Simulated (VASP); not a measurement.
# TiNi (Pm-3m) in VASP: notebook

The runs below take TiNi through single point, with PBE, PBE+U.

Everything below comes from runs of VASP 6.6.1. Logs are shortened: lines on timing, memory, paths and dates and some standing lists are left out, and cuts for length are marked.

## (1) The crystal as given

Symmetry: Pm-3m, No. 221, cubic system. The conventional cell has a = 2.988 Å, b = 2.988 Å, c = 2.988 Å, α = 90.00°, β = 90.00°, γ = 90.00°. Ni (site symmetry m-3m) is surrounded by 8 Ti at 2.59 Å. Ti (site symmetry m-3m) has 8 Ni at 2.59 Å as nearest neighbours.

The cell comes from a database or a generator and needn't be the stable form of this composition.

## (2) Single point, PBE, collinear spin, ferromagnetic start

The input, run.py:

```python
from ase import Atoms
from ase.calculators.vasp import Vasp
from ase.dft.bandgap import bandgap

atoms = Atoms(
    ['Ni', 'Ti'],
    cell=[[2.98806613, 0.0, 0.0], [0.0, 2.98806613, 0.0], [0.0, 0.0, 2.98806613]],
    scaled_positions=[[0.0, 0.0, 0.0], [0.5, 0.5, 0.5]],
    pbc=True,
)
atoms.set_initial_magnetic_moments([1.0, 1.0])
calc = Vasp(
    directory='calc',
    xc='pbe',
    pp='PBE',
    setups='materialsproject',
    prec='Accurate',
    encut=520,
    ediff=1e-06,
    ismear=0,
    sigma=0.02,
    lreal=False,
    lasph=True,
    nelm=150,
    algo='Fast',
    isif=2,
    lwave=False,
    lcharg=False,
    ispin=2,
    lorbit=11,
    lmaxmix=4,
    kpts=[9, 9, 9],
    gamma=True,
    nbands=24,
)
atoms.calc = calc

print('energy (eV):', atoms.get_potential_energy())
print('free energy (eV):', atoms.get_potential_energy(force_consistent=True))
print('forces (eV/A):')
print(atoms.get_forces())
print('stress (eV/A^3, Voigt):', atoms.get_stress())
print('Fermi level (eV):', calc.get_fermi_level())
print('moment (muB):', atoms.get_magnetic_moment())
print('site moments (muB):', atoms.get_magnetic_moments())
gap, top, bottom = bandgap(calc)
print('band gap (eV):', gap, 'from (spin, k, band)', top, 'to', bottom)
```

Potentials or basis: VASP PAW PBE potentials, release 64 (Ni_pv, Ti_pv).

Command:

```sh
python run.py
```

Log:

```text
energy (eV): -13.98827796
free energy (eV): -13.98837334
forces (eV/A):
[[0. 0. 0.]
 [0. 0. 0.]]
stress (eV/A^3, Voigt): [-0.01755836 -0.01755836 -0.01755836  0.         -0.          0.        ]
Fermi level (eV): 7.44244315
moment (muB): 0.3511723
site moments (muB): [0.14  0.163]
band gap (eV): 0.0 from (spin, k, band) (None, None, None) to (None, None, None)
```

OUTCAR:

```text
ENCUT = 520.000000
   EDIFF = 1.00e-06
   GGA = PE
   PREC = Accurate
   ISIF = 2
   ISMEAR = 0
   ISPIN = 2
   LORBIT = 11
   NELM = 150
   LASPH = .TRUE.
   LREAL = .FALSE.

 ion  position               nearest neighbor table
   1  0.000  0.000  0.000-   2 2.59   2 2.59   2 2.59   2 2.59   2 2.59   2 2.59   2 2.59   2 2.59

   2  0.500  0.500  0.500-   1 2.59   1 2.59   1 2.59   1 2.59   1 2.59   1 2.59   1 2.59   1 2.59

  LATTYP: Found a simple cubic cell.
 ALAT       =     2.9880661300

  Lattice vectors:

 A1 = (   2.9880661300,   0.0000000000,   0.0000000000)
 A2 = (   0.0000000000,   2.9880661300,   0.0000000000)
 A3 = (   0.0000000000,   0.0000000000,   2.9880661300)

Analysis of symmetry for initial positions (statically):
=====================================================================
 Subroutine PRICEL returns:
 Original cell was already a primitive cell.

 Routine SETGRP: Setting up the symmetry group for a
 simple cubic supercell.

 Subroutine GETGRP returns: Found 48 space group operations
 (whereof 48 operations were pure point group operations)
 out of a pool of 48 trial point group operations.

The static configuration has the point symmetry O_h .

Analysis of symmetry for dynamics (positions and initial velocities):
=====================================================================
 Subroutine PRICEL returns:
 Original cell was already a primitive cell.

 Routine SETGRP: Setting up the symmetry group for a
 simple cubic supercell.

 Subroutine GETGRP returns: Found 48 space group operations
 (whereof 48 operations were pure point group operations)
 out of a pool of 48 trial point group operations.

The dynamic configuration has the point symmetry O_h .

Analysis of structural, dynamic, and magnetic symmetry:
=====================================================================
 Subroutine PRICEL returns:
 Original cell was already a primitive cell.

 Routine SETGRP: Setting up the symmetry group for a
 simple cubic supercell.

 Subroutine GETGRP returns: Found 48 space group operations
 (whereof 48 operations were pure point group operations)
 out of a pool of 48 trial point group operations.

The overall configuration has the point symmetry O_h .

 Subroutine INISYM returns: Found 48 space group operations
 (whereof 48 operations are pure point group operations),
 and found     1 'primitive' translations

----------------------------------------------------------------------------------------

                                     Primitive cell

  volume of cell :      26.6791

  direct lattice vectors                    reciprocal lattice vectors
     2.988066130  0.000000000  0.000000000     0.334664615  0.000000000  0.000000000
     0.000000000  2.988066130  0.000000000     0.000000000  0.334664615  0.000000000
     0.000000000  0.000000000  2.988066130     0.000000000  0.000000000  0.334664615

  length of vectors
     2.988066130  2.988066130  2.988066130     0.334664615  0.334664615  0.334664615

  position of ions in fractional coordinates (direct lattice)
     0.000000000  0.000000000  0.000000000
     0.500000000  0.500000000  0.500000000

  ion indices of the primitive-cell ions
   primitive index   ion index
                 1           1
                 2           2

[... 65 lines left out ...]
   ISPIN  =      2    spin polarized calculation?
   LNONCOLLINEAR =      F non collinear calculations
   LSORBIT =      F    spin-orbit coupling
   LASPH  =      T    aspherical Exc in radial PAW
   ENCUT  =  520.0 eV  38.22 Ry    6.18 a.u.   5.56  5.56  5.56*2*pi/ulx,y,z
   NELM   =    150;   NELMIN=  2; NELMDL= -5     # of ELM steps
   EDIFF  = 0.1E-05   stopping-criterion for ELM
   LREAL  =      F    real-space projection
   EDIFFG = 0.1E-04   stopping-criterion for IOM
   NSW    =      0    number of steps for IOM
   IBRION =     -1    ionic relax: 0-MD 1-quasi-New 2-CG
   NFREE  =      0    steps in history (QN), initial steepest desc. (CG)
   ISIF   =      2    stress and relaxation
   ISYM   =      2    0-nonsym 1-usesym 2-fastsym
   POTIM  = 0.5000    time-step for ionic-motion
   TEBEG  =    0.0;   TEEND  =   0.0 temperature during run
   PSTRESS=    0.0 pullay stress
   NELECT =      26.0000    total number of electrons
   NUPDOWN=      -1.0000    fix difference up-down
   EMIN   =  10.00;   EMAX   =-10.00  energy-range for DOS
   EFERMI =   0.00;   METHOD = LEGACY
   ISMEAR =     0;   SIGMA  =   0.02  broadening in eV -4-tet -1-fermi 0-gaus
   EFERMI_NEDOS =   21; number of points for ismear=-14 and -15
   IALGO  =     68    algorithm
   IMIX   =      4    mixing-type and parameters
     AMIX     =   0.40;   BMIX     =  1.00
     AMIX_MAG =   1.60;   BMIX_MAG =  1.00
  volume/ion in A,a.u.               =      13.34        90.02
  Fermi-wavevector in a.u.,A,eV,Ry     =   1.623089  3.067194 35.843444  2.634419
  Thomas-Fermi vector in A             =   2.716596
   LORBIT       =     11    0 simple, 1 ext, 2 COOP (PROOUT), +10 PAW based schemes
   GGA     = PE    functional components
   LHFCALC =     F    Hartree Fock is set to
   AEXX    =    0.0000 exact exchange contribution
   IVDW    =     0    specifies the selected vdW correction
   LEPSILON=     F    determine dielectric tensor
   LRPA    =     F    only Hartree local field effects (RPA)
 spin polarized calculation
 RMM-DIIS sequential band-by-band and
 Gauss-broadening in eV      SIGMA  =   0.02
  energy-cutoff  :      520.00
  volume of cell :       26.68
 maximum number of plane-waves:       739
 NGX is ok and might be reduce to    24
   NGX = 11   NGY = 11   NGZ = 11

 number of electron      25.9999941 magnetization       0.3511723

 Free energy of the ion-electron system (eV)
  ---------------------------------------------------
  ext. energy  EPLUGINS =         0.00000000
  ---------------------------------------------------
  free energy    TOTEN  =       -13.98837334 eV

  energy without entropy =      -13.98818258  energy(sigma->0) =      -13.98827796

 E-fermi :   7.4424     XC(G=0): -12.6547

 val. band max:        7.4211072306   @ k =   0.3333   0.3333   0.2222
 cond. band min:       7.4785177111   @ k =   0.3333   0.2222   0.0000
 fundamental gap:      0.0574104805
 Fermi energy:         7.4424431502

 spin component 1

 k-point     1 :       0.0000    0.0000    0.0000
  band No.  band energies     occupation
      1     -56.5990      1.00000
      2     -56.5990      1.00000
      3     -56.5990      1.00000
      4     -25.9185      1.00000
      5     -25.9185      1.00000
      6     -25.9185      1.00000
[... 637 lines left out ...]
     23      24.0596      0.00000
     24      27.2711      0.00000

 [... further k-points ...]

 spin component 2

 k-point     1 :       0.0000    0.0000    0.0000
  band No.  band energies     occupation
      1     -56.4445      1.00000
      2     -56.4445      1.00000
      3     -56.4445      1.00000
      4     -25.7755      1.00000
      5     -25.7755      1.00000
      6     -25.7755      1.00000
[... 637 lines left out ...]
     23      24.1638      0.00000
     24      27.3860      0.00000

 [... further k-points ...]

------------------------ aborting loop because EDIFF is reached ----------------------------------------

  FORCE on cell =-STRESS in cart. coord.  units (eV):
  Direction    XX          YY          ZZ          XY          YZ          ZX
  --------------------------------------------------------------------------------------
  -------------------------------------------------------------------------------------
  Total        0.4684404      0.4684404      0.4684404     -0.0000000     -0.0000000      0.0000000
  in kB       28.1315945     28.1315945     28.1315945     -0.0000000     -0.0000000      0.0000000
  external PRESSURE =      28.1315945 kB  Pullay stress =       0.0000000 kB

 VOLUME and BASIS-vectors are now :
 -----------------------------------------------------------------------------
  energy-cutoff  :      520.00
  volume of cell :       26.68
      direct lattice vectors                 reciprocal lattice vectors
     2.988066130  0.000000000  0.000000000     0.334664615  0.000000000  0.000000000
     0.000000000  2.988066130  0.000000000     0.000000000  0.334664615  0.000000000
     0.000000000  0.000000000  2.988066130     0.000000000  0.000000000  0.334664615

 POSITION                                       TOTAL-FORCE (eV/Angst)
 -----------------------------------------------------------------------------------
      0.00000      0.00000      0.00000         0.000000      0.000000      0.000000
      1.49403      1.49403      1.49403         0.000000      0.000000      0.000000
 -----------------------------------------------------------------------------------
    total drift:                                0.000000      0.000000     -0.000000

  FREE ENERGIE OF THE ION-ELECTRON SYSTEM (eV)
  ---------------------------------------------------
  free  energy   TOTEN  =       -13.9883733351 eV

  energy  without entropy=      -13.9881825825  energy(sigma->0) =      -13.98827796

 total charge

# of ion       s       p       d       tot
------------------------------------------
    1        0.385   6.235   7.960  14.581
    2        0.332   6.291   2.010   8.632
--------------------------------------------------
tot          0.717  12.526   9.970  23.213

 magnetization (x)

# of ion       s       p       d       tot
------------------------------------------
    1        0.004   0.011   0.124   0.140
    2        0.005   0.010   0.148   0.163
--------------------------------------------------
tot          0.009   0.022   0.272   0.303
```

INCAR:

```text
ENCUT = 520.000000
SIGMA = 0.020000
EDIFF = 1.00e-06
ALGO = Fast
GGA = PE
PREC = Accurate
ISIF = 2
ISMEAR = 0
ISPIN = 2
LMAXMIX = 4
LORBIT = 11
NBANDS = 24
NELM = 150
LASPH = .TRUE.
LCHARG = .FALSE.
LWAVE = .FALSE.
LREAL = .FALSE.
MAGMOM = 2*1.0000
```

Run time: 20 s. Hardware: 1 thread of Intel Xeon 6975P-C (Granite Rapids), shared host; peak memory 0.17 GiB.

Results:

```yaml
Free_energy: -13.9884 eV
Pressure: 2.8 GPa
Band_gap_on_the_k_mesh: none (metal or under the smearing width)
Net_moment: 0.35 μB per cell
Site_moments: Ni +0.14; Ti +0.16 μB
Valence_electrons_inside_the_program's_atomic_spheres: Ni 14.58; Ti 8.63
```

Levels at points of the mesh, in eV from the Fermi level:
Spin up:
```csv
k point,band 10,band 11,band 12,band 13,band 14,band 15,band 16,band 17
"(0.00, 0.00, 0.00)",-2.04,-2.04,-2.04,0.35,0.35,2.51,2.51,2.51
```
Spin down:
```csv
k point,band 10,band 11,band 12,band 13,band 14,band 15
"(0.00, 0.00, 0.00)",-1.95,-1.95,-1.95,0.54,0.54,2.65
```

(Part 1 of 2 ends here.)
